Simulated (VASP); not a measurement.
# SnS (Fm-3m) in VASP: single point with LDA

Aim: the single point of SnS with LDA.

Program: VASP 6.6.1. These are calculated values, not measurements. Logs are shortened: lines on timing, memory, paths and dates and some standing lists are left out, and cuts for length are marked.

## Step 1: The structure

The structure is cubic, space group Fm-3m (No. 225). Conventional cell: a = 5.800 Å, b = 5.800 Å, c = 5.800 Å, α = 90.00°, β = 90.00°, γ = 90.00°. Sn (site symmetry m-3m) is surrounded by 6 S at 2.90 Å. S (site symmetry m-3m) is surrounded by 6 Sn at 2.90 Å.

Measurements of this composition are mostly on another form, of space group No. 62.

## Step 2: Single point, LDA

Input file INCAR:

```
SYSTEM = SnS
PREC     = Accurate       ! precision mode
ENCUT    = 520            ! plane-wave cutoff, eV
EDIFF    = 1E-6           ! SCF threshold, eV
ISMEAR   = 0              ! smearing method
SIGMA    = 0.1            ! smearing width, eV
LREAL    = .FALSE.        ! projectors in reciprocal space
LASPH    = .TRUE.         ! aspherical terms in the spheres
NELM     = 60             ! most SCF steps
ALGO     = Normal         ! electronic algorithm
ISIF     = 2              ! what is computed and relaxed
LWAVE    = .FALSE.        ! write WAVECAR
LCHARG   = .TRUE.         ! write CHGCAR
LELF     = .TRUE.         ! ELF
LVHAR    = .TRUE.       
NBANDS   = 17             ! bands
```

Input file KPOINTS:

```
Automatic mesh
0
G
  6 6 6
  0 0 0
```

Input file POSCAR:

```
SnS
1.0
    0.0000000000      2.9000000000      2.9000000000
    2.9000000000      0.0000000000      2.9000000000
    2.9000000000      2.9000000000      0.0000000000
Sn S
1 1
Direct
    0.5000000000      0.5000000000      0.5000000000
    0.0000000000      0.0000000000      0.0000000000
```

Potentials or basis: VASP PAW LDA potentials, release 64 (Sn_d, S).

Run with:

```
cat potpaw_LDA.64/Sn_d/POTCAR potpaw_LDA.64/S/POTCAR > POTCAR
mpirun -np 1 vasp_std > vasp.out
```

OUTCAR:

```text
SYSTEM = SnS
   PREC = Accurate
   ENCUT = 520
   EDIFF = 1E-6
   ISMEAR = 0
   LREAL = .FALSE.
   LASPH = .TRUE.
   NELM = 60
   ISIF = 2

 ion  position               nearest neighbor table
   1  0.500  0.500  0.500-   2 2.90   2 2.90   2 2.90   2 2.90   2 2.90   2 2.90
   2  0.000  0.000  0.000-   1 2.90   1 2.90   1 2.90   1 2.90   1 2.90   1 2.90

  LATTYP: Found a face centered cubic cell.
 ALAT       =     5.8000000000

  Lattice vectors:

 A1 = (   0.0000000000,   2.9000000000,   2.9000000000)
 A2 = (   2.9000000000,   0.0000000000,   2.9000000000)
 A3 = (   2.9000000000,   2.9000000000,   0.0000000000)

Analysis of symmetry for initial positions (statically):
=====================================================================
 Subroutine PRICEL returns:
 Original cell was already a primitive cell.

 Routine SETGRP: Setting up the symmetry group for a
 face centered cubic supercell.

 Subroutine GETGRP returns: Found 48 space group operations
 (whereof 48 operations were pure point group operations)
 out of a pool of 48 trial point group operations.

The static configuration has the point symmetry O_h .

Analysis of symmetry for dynamics (positions and initial velocities):
=====================================================================
 Subroutine PRICEL returns:
 Original cell was already a primitive cell.

 Routine SETGRP: Setting up the symmetry group for a
 face centered cubic supercell.

 Subroutine GETGRP returns: Found 48 space group operations
 (whereof 48 operations were pure point group operations)
 out of a pool of 48 trial point group operations.

The dynamic configuration has the point symmetry O_h .

 Subroutine INISYM returns: Found 48 space group operations
 (whereof 48 operations are pure point group operations),
 and found     1 'primitive' translations

----------------------------------------------------------------------------------------

                                     Primitive cell

  volume of cell :      48.7780

  direct lattice vectors                    reciprocal lattice vectors
     0.000000000  2.900000000  2.900000000    -0.172413793  0.172413793  0.172413793
     2.900000000  0.000000000  2.900000000     0.172413793 -0.172413793  0.172413793
     2.900000000  2.900000000  0.000000000     0.172413793  0.172413793 -0.172413793

  length of vectors
     4.101219331  4.101219331  4.101219331     0.298629450  0.298629450  0.298629450

  position of ions in fractional coordinates (direct lattice)
     0.500000000  0.500000000  0.500000000
     0.000000000  0.000000000  0.000000000
[... 69 lines left out ...]
   LREAL  =      F    real-space projection
   EDIFFG = 0.1E-04   stopping-criterion for IOM
   NSW    =      0    number of steps for IOM
   IBRION =     -1    ionic relax: 0-MD 1-quasi-New 2-CG
   NFREE  =      0    steps in history (QN), initial steepest desc. (CG)
   ISIF   =      2    stress and relaxation
   ISYM   =      2    0-nonsym 1-usesym 2-fastsym
   POTIM  = 0.5000    time-step for ionic-motion
   TEBEG  =    0.0;   TEEND  =   0.0 temperature during run
   PSTRESS=    0.0 pullay stress
   NELECT =      20.0000    total number of electrons
   NUPDOWN=      -1.0000    fix difference up-down
   EMIN   =  10.00;   EMAX   =-10.00  energy-range for DOS
   EFERMI =   0.00;   METHOD = LEGACY
   ISMEAR =     0;   SIGMA  =   0.10  broadening in eV -4-tet -1-fermi 0-gaus
   EFERMI_NEDOS =   21; number of points for ismear=-14 and -15
   IALGO  =     38    algorithm
   IMIX   =      4    mixing-type and parameters
     AMIX     =   0.40;   BMIX     =  1.00
     AMIX_MAG =   1.60;   BMIX_MAG =  1.00
  volume/ion in A,a.u.               =      24.39       164.59
  Fermi-wavevector in a.u.,A,eV,Ry     =   1.216214  2.298312 20.125434  1.479178
  Thomas-Fermi vector in A             =   2.351576
   LORBIT       =      0    0 simple, 1 ext, 2 COOP (PROOUT), +10 PAW based schemes
   GGA     = CA    functional components
   LHFCALC =     F    Hartree Fock is set to
   AEXX    =    0.0000 exact exchange contribution
   IVDW    =     0    specifies the selected vdW correction
   LEPSILON=     F    determine dielectric tensor
   LRPA    =     F    only Hartree local field effects (RPA)
 non-spin polarized calculation
 Gauss-broadening in eV      SIGMA  =   0.10
  energy-cutoff  :      520.00
  volume of cell :       48.78
 maximum number of plane-waves:      1363
 NGX is ok and might be reduce to    32
   NGX = 15   NGY = 15   NGZ = 15

 number of electron      19.9999995 magnetization

 Free energy of the ion-electron system (eV)
  ---------------------------------------------------
  ext. energy  EPLUGINS =         0.00000000
  ---------------------------------------------------
  free energy    TOTEN  =       -10.03746266 eV

  energy without entropy =      -10.03746265  energy(sigma->0) =      -10.03746265

 E-fermi :   6.6152     XC(G=0): -10.1342

 val. band max:        6.2703070946   @ k =   0.5000   0.0000   0.0000
 cond. band min:       6.9600835519   @ k =   0.5000   0.0000   0.0000
 fundamental gap:      0.6897764573
 Fermi energy:         6.6152104660

 k-point     1 :       0.0000    0.0000    0.0000
  band No.  band energies     occupation
      1     -15.1727      2.00000
      2     -15.1727      2.00000
      3     -15.1727      2.00000
      4     -15.1697      2.00000
      5     -15.1697      2.00000
      6      -7.6008      2.00000
[... 297 lines left out ...]
      4     -15.1551      2.00000
      5     -15.1454      2.00000
      6      -6.0821      2.00000
[... 9 lines left out ...]
     16      17.6910      0.00000
     17      18.6322      0.00000

------------------------ aborting loop because EDIFF is reached ----------------------------------------

  FORCE on cell =-STRESS in cart. coord.  units (eV):
  Direction    XX          YY          ZZ          XY          YZ          ZX
  --------------------------------------------------------------------------------------
  -------------------------------------------------------------------------------------
  Total       -1.1247344     -1.1247344     -1.1247344     -0.0000000      0.0000000      0.0000000
  in kB      -36.9433762    -36.9433762    -36.9433762     -0.0000000      0.0000000      0.0000000
  external PRESSURE =     -36.9433762 kB  Pullay stress =       0.0000000 kB

 VOLUME and BASIS-vectors are now :
 -----------------------------------------------------------------------------
  energy-cutoff  :      520.00
  volume of cell :       48.78
      direct lattice vectors                 reciprocal lattice vectors
     0.000000000  2.900000000  2.900000000    -0.172413793  0.172413793  0.172413793
     2.900000000  0.000000000  2.900000000     0.172413793 -0.172413793  0.172413793
     2.900000000  2.900000000  0.000000000     0.172413793  0.172413793 -0.172413793

 POSITION                                       TOTAL-FORCE (eV/Angst)
 -----------------------------------------------------------------------------------
      2.90000      2.90000      2.90000         0.000000      0.000000      0.000000
      0.00000      0.00000      0.00000        -0.000000      0.000000     -0.000000
 -----------------------------------------------------------------------------------
    total drift:                                0.000000     -0.000000      0.000000

  FREE ENERGIE OF THE ION-ELECTRON SYSTEM (eV)
  ---------------------------------------------------
  free  energy   TOTEN  =       -10.0374626618 eV

  energy  without entropy=      -10.0374626476  energy(sigma->0) =      -10.03746265
```

OSZICAR:

```text
N       E                     dE             d eps       ncg     rms          rms(c)
DAV:   1     0.127950714517E+03    0.12795E+03   -0.99827E+03   554   0.155E+03
DAV:   2     0.214389737945E+01   -0.12581E+03   -0.12129E+03   585   0.358E+02
DAV:   3    -0.999591021757E+01   -0.12140E+02   -0.12055E+02   629   0.922E+01
DAV:   4    -0.103394804022E+02   -0.34357E+00   -0.34328E+00   673   0.160E+01
DAV:   5    -0.103474613378E+02   -0.79809E-02   -0.79803E-02   716   0.250E+00    0.569E+00
DAV:   6    -0.100454045394E+02    0.30206E+00   -0.87412E-01   786   0.533E+00    0.382E+00
DAV:   7    -0.100406903872E+02    0.47142E-02   -0.82579E-02   630   0.134E+00    0.186E+00
DAV:   8    -0.100377221796E+02    0.29682E-02   -0.91836E-03   631   0.738E-01    0.913E-02
DAV:   9    -0.100374464576E+02    0.27572E-03   -0.16037E-03   807   0.245E-01    0.593E-02
DAV:  10    -0.100374627096E+02   -0.16252E-04   -0.11508E-04   674   0.672E-02    0.170E-02
DAV:  11    -0.100374626618E+02    0.47771E-07   -0.95790E-06   695   0.186E-02
   1 F= -.10037463E+02 E0= -.10037463E+02  d E =-.142633E-07
```

It took 14 s on 1 thread of Intel Xeon Platinum 8259CL at 2.50GHz (Skylake/Cascade Lake), shared host; peak memory 0.15 GiB.

What came out:

- Free energy: -10.0375 eV
- Pressure: -3.7 GPa
- Band gap on the k mesh: 0.69 eV, direct

Levels at points of the mesh, in eV from the valence-band top:
```tsv
k point	band 8	band 9	band 10	band 11	band 12	band 13
(0.00, 0.00, 0.00)	-2.48	-2.48	-2.48	4.79	4.79	4.79
(0.50, 0.00, 0.00)	-2.25	-2.25	0.00	0.69	1.45	1.45
(0.50, 0.50, 0.00)	-5.79	-3.88	-3.88	3.04	5.44	5.44
```

Caveat: spin-orbit coupling is left out, which moves the levels of the heavy elements. A k mesh can miss the band edges.
